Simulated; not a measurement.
Runs of the program on Br. Symmetry: Cmce, No. 64, orthorhombic system. The conventional cell has a = 6.726 Å, b = 4.645 Å, c = 8.702 Å, α = 90.00°, β = 90.00°, γ = 90.00°. Br (site symmetry m) is surrounded by 1 Br at 2.29 Å.

| task | level | spin | cell | k mesh | cutoff (eV) | points for each segment of the path | gap on the mesh (eV) | pressure (GPa) | relaxed volume (Å³/atom) | largest force (eV/Å) |
| --- | --- | --- | --- | --- | --- | --- | --- | --- | --- | --- |
| relaxation of cell and atoms | RPBE | off | relaxed | 7 × 7 × 3 | 420 | - | (c) | 0.0 | 54.35 | - |
| band structure | PBEsol | SOC, no magnetisation | as given | 5 × 5 × 3 | 420 | 14 | 1.78 | 0.2 | - | 0.77 |
| relaxation of cell and atoms | revPBE | off | relaxed | 7 × 7 × 3 | 420 | - | (b) | 0.0 | 54.55 | - |
| band structure | BLYP | off | as given | 7 × 7 × 3 | 420 | 14 | (d) | 3.7 | - | 1.27 |
| relaxation of cell and atoms | BLYP | off | relaxed | 7 × 7 × 3 | 420 | - | 1.32 | 0.0 | 61.91 | - |
| band structure | r2SCAN | off | as given | 7 × 7 × 3 | 500 | 14 | 2.22 | 0.7 | - | (a) |
| band structure | RPBE | off | as given | 7 × 7 × 3 | 420 | 14 | 1.98 | 3.5 | - | 0.85 |
| band structure | revPBE | off | as given | 7 × 7 × 3 | 420 | 14 | 1.96 | 3.1 | - | 0.85 |

Alike in all rows: potentials or basis built-in PAW; smearing fermi-dirac 0.05 eV.

Q: Estimate the missing entries.

A: (a) 0.59; (b) 1.57; (c) 1.71; (d) 1.88.

Caveats: the PAW data sets come from PBE, with cores solved anew for the run's functional, which leaves a small shift of forces and pressure; the volume moved by over 15 % (some runs); odd divisions of the mesh miss points on the zone boundary, where band edges often lie, so the gap on the mesh can be too wide (some runs); the plane-wave basis is chosen anew once the cell has moved, so the energies of steps on either side of that aren't comparable (some runs); the k mesh misses the band edges, so the gap on the mesh is wider than the one along the path (some runs); the volume moved by +60 % from the deposited cell, more than functionals usually miss (some runs); forces of over 1 eV/Å show positions far from the minimum, so gaps and moduli don't describe the material at rest (some runs).

A k mesh can miss the band edges, and rows without SOC leave out spin-orbit coupling on Br.

Runs at the PBE level aren't shown here.

Cost: 8 timed runs behind this (inputs of 4 atoms) took 5.2 to 69 s of wall time each (median 16 s), on 2 threads of Intel Xeon 6975P-C (Granite Rapids). For example: BLYP band structure, 5.2 s; RPBE band structure, 5.2 s; r2SCAN band structure, 9.4 s; revPBE cell relaxation, 22 s; BLYP cell relaxation, 45 s; PBEsol band structure with spin-orbit coupling, 69 s. Launch command: `dft run input.yaml --threads 2 --pin off --max-ram 5632MiB --backend cpu --events-out ev --progress --plain --runs-dir out`. Each time covers all that its run computed. The hosts were shared, and the program was a development build.
